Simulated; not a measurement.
## TlNi₂S₂: a workflow

**The experiment.** The Crystallography Open Database holds a cell as deposited of tetragonal TlNi2S2 (space group I4/mmm), temperature not stated (1978): a, c = 3.792, 12.770 Å, 18.36 Å³/atom.

Computed with an electronic-structure code (plane waves, PAW, 420 eV cutoff): PBE, scalar-relativistic, collinear spin, 10×10×10 k-mesh, Gaussian smearing of 0.05 eV; PAW files: the program's generated set soft_2.

The chain of runs began from a cell as deposited in COD, expanded in volume.

The start, 1 % over the database's volume:

```
CELL_PARAMETERS angstrom
-1.90230 1.90230 6.40621
1.90230 -1.90230 6.40621
1.90230 1.90230 -6.40621
ATOMIC_POSITIONS crystal
Tl 0.00000 0.00000 0.00000
Ni 0.75000 0.25000 0.50000
Ni 0.25000 0.75000 0.50000
S 0.36000 0.36000 0.00000
S 0.64000 0.64000 0.00000
```

Starting moments (μB, in the order of the atoms): 0.0, 2.0, 2.0, 0.0, 0.0.

The runs in order:

```
run  level    k-mesh                    kind  V (Å³/atom)  P (GPa)  E − E(final) (meV/atom)  gap on the mesh (eV)
  1    PBE  10×10×10  cell and atoms relaxed        18.76      0.0                      0.0                 metal
```

The cell is relaxed to zero pressure at this level.

The final structure (symmetry read at 0.01 Å). It takes space group I4/mmm (No. 139, tetragonal). Conventional cell: a = 3.811 Å, b = 3.811 Å, c = 12.913 Å, α = 90.00°, β = 90.00°, γ = 90.00°. Tl (site symmetry 4/mmm) has 8 S at 3.38 Å and 8 Ni at 3.75 Å and 4 Tl at 3.81 Å as nearest neighbours. Ni (site symmetry -4m2) has 4 S at 2.25 Å as nearest neighbours. S (site symmetry 4mm) has 4 Ni at 2.25 Å as nearest neighbours. (Neighbours are counted to 15 % beyond the shortest distance.)

| atom | site | symmetry | x | y | z |
| --- | --- | --- | --- | --- | --- |
| Tl | 2a | 4/mmm | 0.0000 | 0.0000 | 0.0000 |
| Ni | 4d | -4m2 | 0.0000 | 0.5000 | 0.2500 |
| S | 4e | 4mm | 0.0000 | 0.0000 | 0.3422 |

- None of 6 magnetic starts ended more than 0.5 meV/atom under the solution without spin polarisation.
- At the final geometry the gap, band path included, is zero (metallic) and no site carries a moment.
- The equation of state gives B0 = 41 GPa and B0′ = 5.0.
- Against the elements' standard states, run alike and uncorrected, the formation energy is -0.33 eV/atom.
- The runs in the table took roughly 9 core-minutes.

**Why it comes out so.**

With 61 valence electrons in the calculation's cell and no magnetic order, the bands, two electrons each, can't all be full or empty: band theory demands a metal. (Only strong correlation, outside this picture, could make a Mott insulator of it.)

**Against experiment.** PBE gives 3.811, 12.913 Å and 18.76 Å³/atom, +2.2 % in volume (+0.7 % in length) from the database's cell. PBE usually overestimates volumes by a few per cent. The static lattice also lacks zero-point motion and thermal expansion, roughly 1.6 to 4.0 % in volume at 300 K (room temperature assumed) by Grüneisen's rule, γ·3k_BT/(B0·V0) with γ of 1 to 2.5, so its own overestimate is larger than the figure. Spin–orbit coupling, left out, also moves the volume of such heavy elements' compounds.

No spin–orbit coupling, a notable omission for heavy elements.

Hardware for the timed runs behind this: 4 threads of Arm Neoverse V2. The hosts were shared, and the program was a development build.
